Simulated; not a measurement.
Crystal: Mg3Si.

```
Si Mg
1.0
     3.12725    0.00000    0.00000
     0.00000    4.93519    0.00000
     0.00000    0.00000    5.19634
Si Mg
1 3
Direct
  0.50000 0.00000 0.16437
  0.50000 0.50000 0.84138
  0.00000 0.50000 0.32648
  0.00000 0.00000 0.66778
```

The cell comes from a database or a generator and needn't be the stable form of this composition.

Base run:

```yaml
Program: an electronic-structure code
Functional: PBEsol
Potentials_or_basis: all-electron LAPW, scalar-relativistic
Cutoff: 131 eV
Density_cutoff: 525 eV
Basis_error_allowed: 0.001 eV/atom
k_mesh: 9 × 6 × 5
Occupations: fermi-dirac, width 0.05 eV
Spin: no spin polarisation
```

Its results: pressure -1.2 GPa; largest force 0.035 eV/Å.

**Question.** After a change of settings the same cell gave: pressure -0.1 GPa; largest force 0.033 eV/Å. Which change was it?
A. functional from PBEsol to PBE; basis error allowed from 0.001 eV/atom to 0.002 eV/atom
B. functional from PBEsol to LDA; basis error allowed from 0.001 eV/atom to 0.002 eV/atom
C. basis error allowed from 0.001 eV/atom to 0.002 eV/atom

**Answer.** A.

Not every run made on this cell is shown here.

Wall time of the runs with 4 atoms in the input: PBEsol band structure, 9.4 s; PBE band structure, 9.5 s; LDA band structure, 10 s; PBEsol single point, 12 s. They ran on 2 threads of Arm Neoverse V2 or Intel Xeon Platinum 8488C (Sapphire Rapids). This isn't a like-for-like benchmark. The hosts were shared, so the times are rough. The program was a development build.
